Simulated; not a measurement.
Cells of relaxed bulk TiCo3 (Pm-3m, 11.71 Å³/atom, gap on the mesh 0.00 eV) whose upper half is shifted onto another sublattice; atoms and the cell's height are relaxed. Energies are the mean of the cell's two boundaries over the bulk on a matched mesh.

Computed with DFT PBE, scalar-relativistic, plane waves, PAW.

Cutoff 420 eV; k points 10×10×3 on the computed 16-atom cell (Γ-centred); Gaussian smearing, width 0.10 eV; collinear spin from starting moments 0.43 1.22 1.22 1.22 0.43 1.22 1.22 1.22 1.22 1.22 1.22 0.43 1.22 1.22 1.22 0.43 μB.

Start ((001), shift by [0.5, 0.5, 0] of the cube):

```xyz
16
Lattice="3.6047 0.0000 0.0000 0.0000 3.6047 0.0000 0.0000 0.0000 14.4188" Properties=species:S:1:pos:R:3 pbc="T T T"
Ti    0.0000    0.0000    0.0000
Co    0.0000    1.8023    1.8023
Co    1.8023    0.0000    1.8023
Co    1.8023    1.8023    0.0000
Ti    0.0000    0.0000    3.6047
Co    0.0000    1.8023    5.4070
Co    1.8023    0.0000    5.4070
Co    1.8023    1.8023    3.6047
Co    0.0000    0.0000    7.2094
Co    0.0000    1.8023    9.0117
Co    1.8023    0.0000    9.0117
Ti    1.8023    1.8023    7.2094
Co    0.0000    0.0000   10.8141
Co    0.0000    1.8023   12.6164
Co    1.8023    0.0000   12.6164
Ti    1.8023    1.8023   10.8141
```

Question: What does the relaxation give?

Answer: The free energy falls by 3 meV/atom.

- boundary energy (mJ/m²): 313
- boundary energy on a denser mesh (mJ/m²): 316
- excess width (Å): 0.05
- gap on the mesh (eV): 0
- size of the moment (μB per cell): 11.15
- denser mesh: 16×16×6

Relaxed structure:
```
CELL_PARAMETERS angstrom
3.60470 0.00000 0.00000
0.00000 3.60470 0.00000
0.00000 0.00000 14.52307
ATOMIC_POSITIONS crystal
Ti 0.00000 0.00000 0.00380
Co 0.00000 0.50000 0.12500
Co 0.50000 0.00000 0.12500
Co 0.50000 0.50000 0.99924
Ti 0.00000 0.00000 0.24620
Co 0.00000 0.50000 0.37500
Co 0.50000 0.00000 0.37500
Co 0.50000 0.50000 0.25076
Co 0.00000 0.00000 0.49924
Co 0.00000 0.50000 0.62500
Co 0.50000 0.00000 0.62500
Ti 0.50000 0.50000 0.50380
Co 0.00000 0.00000 0.75076
Co 0.00000 0.50000 0.87500
Co 0.50000 0.00000 0.87500
Ti 0.50000 0.50000 0.74620
```

Small energy differences in metals hang on the k mesh (about 10 mJ/m² or 1 to 2 meV/atom on the mesh of the relaxation).

It took 13 min on 4 threads of Intel(R) Xeon(R) Processor @ 2.50GHz (Skylake/Cascade Lake), with other jobs on the host, peak memory 2.2 GiB.